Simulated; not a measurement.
The system is SnSb (Stistaite).

```
CELL_PARAMETERS angstrom
2.15341 1.24327 3.57375
-2.15341 1.24327 3.57375
0.00000 -2.48655 3.57375
ATOMIC_POSITIONS crystal
Sb 0.50000 0.50000 0.50000
Sn 0.00000 0.00000 0.00000
```

Program: an electronic-structure code. Alike in all runs: cell as given; k mesh 8 × 8 × 8; cutoff (eV) 420. Hardware: 1 thread of Arm Neoverse V1, on a shared host.

Problem. Order these runs on this cell by their wall time, lowest first.
A. task single point; level PBEsol+D3(BJ); potentials or basis built-in PAW polarizable; spin non-collinear, ferromagnetic start; smearing methfessel-paxton 0.1 eV
B. task density of states; level RPBE+D4; potentials or basis built-in PAW; spin SOC, no magnetisation; smearing fermi-dirac 0.1 eV; other keys hamiltonian.pseudopotentials = kind paw_fr; …
C. task electric field gradients; level RPBE; potentials or basis built-in PAW; spin off; smearing fermi-dirac 0.05 eV

Solution. C (4.8 s), A (32 s), B (79 s).

Caveats: the starting moments weren't kept (some runs).
